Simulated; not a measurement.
A run of the program is set up as follows.

Contents of input.yaml:

```yaml
crystal:
  lattice:
    - [3.412, 0.0, 0.0]
    - [0.0, 3.412, 0.0]
    - [0.0, 0.0, 3.412]
  atoms:
    - { symbol: Ag, position: [0.0, 0.0, 0.0] }
    - { symbol: Sc, position: [0.5, 0.5, 0.5] }
hamiltonian:
  xc: lda
  pseudopotentials: { kind: paw_fr }
magnetization:
  noncollinear: true
  spin_orbit: true
kpoints:
  mp_grid: { grid: [6, 6, 6] }
scf:
  occupations: { method: methfessel_paxton, width: 0.2 }
output:
  forces: true
  stress: true
  eigenvalues: true
```

Potentials or basis: built-in PAW.

Run with:

```sh
$ dft run input.yaml --threads 2 --pin off --max-ram 5632MiB --backend cpu --events-out ev --progress --plain --runs-dir out
```

(1) What does it give for the band gap on the k mesh?

(2) What does it give for the pressure?

Results:

(1) none (metal or under the smearing width).

(2) -5.5 GPa.

Caveat: the PAW data sets come from PBE, with cores solved anew for the run's functional, which leaves a small shift of forces and pressure.

Cost: the LDA single point with spin-orbit coupling behind this (2 atoms in its input) took 3.1 s (wall time) on 2 threads of Arm Neoverse V1, with a peak memory of 0.45 GiB. The host was shared with other jobs. The program was a development build.
